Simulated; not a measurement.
Relaxing Cu2WS4

Level of theory: DFT PBE, scalar-relativistic, plane waves, PAW. Cutoff 420 eV, Γ-centred k mesh, Gaussian smearing, no spin polarisation in the final step.

A relaxed cell is given with its space group left out.

```xyz
7
Lattice="5.4651 0.0000 0.0000 0.0000 5.4651 0.0000 0.0000 0.0000 6.1058" Properties=species:S:1:pos:R:3 pbc="T T T"
Cu    0.0000    2.7325    0.0000
Cu    2.7325    0.0000    0.0000
W     0.0000    0.0000    0.0000
S     1.2944    4.1706    1.3004
S     4.1706    4.1706    4.8054
S     1.2944    1.2944    4.8054
S     4.1706    1.2944    1.3004
```

The zero of energy is the elements' standard structures at the same level; no fitted shifts are applied.

Task: What space group does it have?

Result: P-42m (No. 111). Conventional cell: a = 5.465 Å, c = 6.106 Å. Around Cu lie 4 S at 2.33 Å and 2 W at 2.73 Å; W is coordinated by 4 S at 2.25 Å and 4 Cu at 2.73 Å; around S lie 1 W at 2.25 Å and 2 Cu at 2.33 Å.

Task: What is its formation energy per atom?

Result: -0.472 eV/atom.

Task: Is it a metal?

Result: No, the gap on the 6×6×6 mesh is 1.51 eV.

The final run used a 6×6×6 mesh on its 7-atom cell and 0.02 eV smearing. No dispersion correction is applied, so the spacing between layers, chains or molecules is poorly fixed, and with it the volume and density. Spin–orbit coupling is left out.

Cost: 3 runs of about 10 core-minutes in all, on Arm Neoverse V1 (shared hosts).